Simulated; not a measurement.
# TaS2: convergence with n extra bands

Crystal: TaS2.

```xyz
3
Lattice="1.6688 0.9635 6.3284 -1.6688 0.9635 6.3284 0.0000 -1.9270 6.3284" Properties=species:S:1:pos:R:3 pbc="T T T"
Ta   -0.0055   -0.0078    3.1638
S     0.0318    0.0245    7.9548
S     0.0161   -0.0425   11.0409
```

The cell comes from a database or a generator and needn't be the stable form of this composition.

The cell isn't the ideal one: atoms moved at random, drawn with an rms of 0.05 Å.

| Quantity | Value |
| --- | --- |
| Program | unnamed code |
| Task | convergence study |
| Functional | PBEsol |
| Potentials or basis | JTH PAW |
| Cutoff | 1290 eV (not typed: the program's choice for these potentials) |
| k mesh | 7 × 7 × 7 |
| Occupations | fermi-dirac, width 0.05 eV |
| Spin | no spin polarisation |
| Hubbard terms | Ta d U = 1 eV |

These are the settings of the first run; the series varies n extra bands, with any setting tied to it.

Hardware: 2 threads of Intel(R) Xeon(R) Processor @ 2.50GHz (Skylake/Cascade Lake), on a shared host.

| n extra bands | energy less the tightest run, at zero smearing (meV/atom) | SCF cycles | CPU time (s) | peak memory (GiB) |
| --- | --- | --- | --- | --- |
| 1 | 0.00 | 9 | 150 | 1.4 |
| 2 | 0.00 | 9 | 150 | 1.4 |
| 4 | 0.00 | 10 | 180 | 1.5 |
| 8 | 0.00 | 10 | 220 | 1.6 |
| 16 | 0.00 | 10 | 240 | 1.9 |
| 32 | 0.00 | 10 | 240 | 2.4 |

Against the tightest run, the energy stays within 1 meV/atom from 1 on. The tightest run that finished is the yardstick and may itself not be fully converged.

Caveat, for the tightest run too: U without spin polarisation on a metal has little footing. The run has no spin-orbit coupling, so splittings on Ta are missing.
